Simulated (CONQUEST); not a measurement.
Pt:

```
Pt
1.0
     2.77313    0.00000    0.00000
     0.00000    2.77313    0.00000
     0.00000    0.00000    3.92180
Pt
2
Direct
  0.00000 0.00000 0.00000
  0.50000 0.50000 0.50000
```

Program: CONQUEST 1.3. Alike in all runs: task single point; cell as given.

Order these runs on this cell by their pressure, lowest first.
A. level PBE; potentials or basis PseudoDojo NC LDA, SZP, grid cutoff 80 Ha; spin off; k mesh 8 × 8 × 6; smearing fermi-dirac 0.1 eV
B. level PBE; potentials or basis PseudoDojo NC PBE, DZP, grid cutoff 120 Ha; spin off; k mesh 10 × 10 × 7; smearing fermi-dirac 0.05 eV
C. level LDA; potentials or basis PseudoDojo NC LDA, SZP, grid cutoff 100 Ha; spin collinear, random start; k mesh 8 × 8 × 6; smearing fermi-dirac 0.027 eV

C (3.0 GPa), B (12.4 GPa), A (17.3 GPa).

Caveats: the basis of atomic orbitals isn't converged, which shifts pressures, moduli and gaps; the atomic basis is small (some runs); the run breaks the cell's symmetry a little (some runs); the box holds several primitive cells, so bands are folded and the points are those of the box's own zone (some runs); the potentials were made for another functional, which shifts forces and pressure (some runs); so large a pressure means that the cell lies far from this level's equilibrium, or that cutoff or potentials fall short (some runs).

Wall time of the runs: PBE single point (2 runs), 28 to 54 s each; LDA single point, 62 s. They ran on one thread of AMD EPYC 7B13 (Zen 3) or Intel Xeon 6975P-C (Granite Rapids). Launch command: `Conquest`. This isn't a like-for-like benchmark. The hosts were shared with other jobs, which can slow a run.
